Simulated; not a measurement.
# Stress against strain in CdTe

```xyz
6
Lattice="4.6247 0.0000 0.0000 -2.3123 4.0051 0.0000 0.0000 0.0000 10.5000" Properties=species:S:1:pos:R:3 pbc="T T T"
Cd   -1.1414    1.9770    7.0000
Cd    1.1709    2.0281    0.0000
Cd    2.2829    0.0000    3.5000
Te   -1.1495    1.9910    1.7500
Te    1.1628    2.0141    5.2500
Te    2.2990    0.0000    8.7500
```

Atom numbers follow the list: Cd1, Cd2, Cd3, Te4, Te5, Te6.

The conventional cell has a = 4.625 Å, b = 4.625 Å, c = 10.500 Å, α = 90.00°, β = 90.00°, γ = 120.00°. Cd (atom 1) is surrounded by 4 Te at 2.89 to 2.91 Å. Te (atom 4) is surrounded by 4 Cd at 2.89 to 2.91 Å.

The cell is the one relaxed in the Materials Project (mp-1492), not relaxed further here; entries there can be hypothetical.

Spin–orbit coupling is left out, though it moves levels of the heavy atoms by tenths of an eV or more.

These are results of DFT, PBEsol, all-electron LAPW, scalar-relativistic, not measurements.

Sampling and basis: a Γ-centred 9×9×4 k mesh, Fermi–Dirac smearing of 0.03 eV, basis error target 0.5 meV/atom, no spin polarisation.

The strain is applied along the Cartesian axes of the cell as listed (the other components stay zero). Fractional coordinates are held (clamped ions).

σ is the change of stress from the unstrained cell, whose pressure is -2.67 GPa (positive in compression); in σ tension is positive, so slopes are stress–strain coefficients at that pressure. In a metal the k mesh adds noise.

Only quantities that a quadratic follows smoothly over the whole series are listed; rougher ones are left out.

| εxx = εyy | σzz (GPa) | σxx (GPa) |
| --- | --- | --- |
| -0.0300 | -1.86 | -2.49 |
| -0.0200 | -1.16 | -1.57 |
| -0.0100 | -0.54 | -0.74 |
| 0.0000 | 0.00 | 0.00 |
| 0.0100 | 0.47 | 0.67 |
| 0.0300 | 1.23 | 1.83 |

Q: Fit the series and read off the stiffness at zero strain.

A: Least-squares fits y = p0 + p1 x + p2 x² to the rows give σzz (GPa): p1 = 51.3, p2 = -350; σxx (GPa): p1 = 71.8, p2 = -370. So C13 + C23 = 51 GPa and C11 + C12 = 72 GPa, for these axes.

Q: One run, at εxx = εyy = 0.0200, is withheld. Predict its row.

A: The fits give 0.89, 1.29; the run gave 0.88, 1.28.

Run times: 7 timed runs behind this (inputs of 6 atoms) took 1.8 to 4 min of wall time each (median 3.8 min), on 2 threads of various Arm Neoverse and Intel Xeon processors. Launch command: `dft run input.yaml --threads 2 --pin off --max-ram 8192MiB --backend cpu --events-out ev --progress --plain --runs-dir out`. The hosts were shared with other jobs. The program was a development build.
